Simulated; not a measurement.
The system is ThS.

```
CELL_PARAMETERS angstrom
0.00000 2.84100 2.84100
2.84100 0.00000 2.84100
2.84100 2.84100 0.00000
ATOMIC_POSITIONS crystal
Th 0.00000 0.00000 0.00000
S 0.50000 0.50000 0.50000
```

Base run:

| Item | Value |
| --- | --- |
| Program | unnamed code |
| Functional | RPBE |
| Potentials or basis | built-in PAW |
| Cutoff | 420 eV (not typed: the program's choice for these potentials) |
| k mesh | 8 × 8 × 8 |
| Occupations | fermi-dirac, width 0.05 eV |
| Spin | no spin polarisation |

Its results: band gap on the k mesh none (metal or under the smearing width); pressure 4.3 GPa.

**Question.** The run is repeated on the same cell with these changes: functional from RPBE to revPBE. What comes out?

**Answer.** Band gap on the k mesh none (metal or under the smearing width); pressure 3.7 GPa.

Caveats: spin-orbit coupling is left out, which moves the levels of the heavy elements; the PAW data sets come from PBE, with cores solved anew for the run's functional, which leaves a small shift of forces and pressure.

Wall time of the runs with 2 atoms in the input: revPBE band structure, 1.7 s; RPBE band structure, 2.5 s. They ran on 2 threads of Arm Neoverse V2. The times give a sense of scale, and aren't a controlled comparison. The hosts were shared with other jobs. The program was a development build.
